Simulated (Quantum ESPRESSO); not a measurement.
**GaAs: equation of state with PBEsol**

Crystal: GaAs.

```
As Ga
1.0
     3.99359    0.00000    0.00000
    -1.99680    3.45855    0.00000
     0.00000    0.00000    6.58611
As Ga
2 2
Direct
  0.66667 0.33333 0.87402
  0.33333 0.66667 0.37402
  0.66667 0.33333 0.49998
  0.33333 0.66667 0.99998
```

Measurements of this composition are mostly on another form, of space group No. 216.

| Property | Result |
| --- | --- |
| Program | Quantum ESPRESSO 7.5 |
| Task | equation of state |
| Functional | PBEsol |
| Potentials or basis | PseudoDojo 0.4.1 SR PBEsol standard |
| Cutoff | 1143 eV |
| Density cutoff | 4572 eV |
| k mesh | 7 × 7 × 3 |
| Occupations | fermi-dirac, width 0.05 eV |
| Spin | no spin polarisation |
| Mixing beta | 0.5 |
| Most SCF iterations | 120 |
| SCF threshold | 8e-10 Ry |

```json
{"Equilibrium volume": "22.66 Å³/atom", "Bulk modulus at fixed shape and positions": "69 GPa", "Pressure derivative of the bulk modulus": "5.1"}
```

Energy against volume, from the lowest point:
```
volume (Å³/atom)  energy (meV/atom)
          21.377              17.56
          21.832               7.02
          22.287               1.34
          22.742               0.00
          23.197               2.51
          23.652               8.41
          24.106              17.26
```

All runs of the series together: 4.7 min on 1 thread of Intel(R) Xeon(R) 6975P-C (Granite Rapids), on a shared host.

Caveat: the cell was scaled at fixed shape and fractional positions, which overstates the stiffness of a crystal with free parameters, most of all of layers and chains.
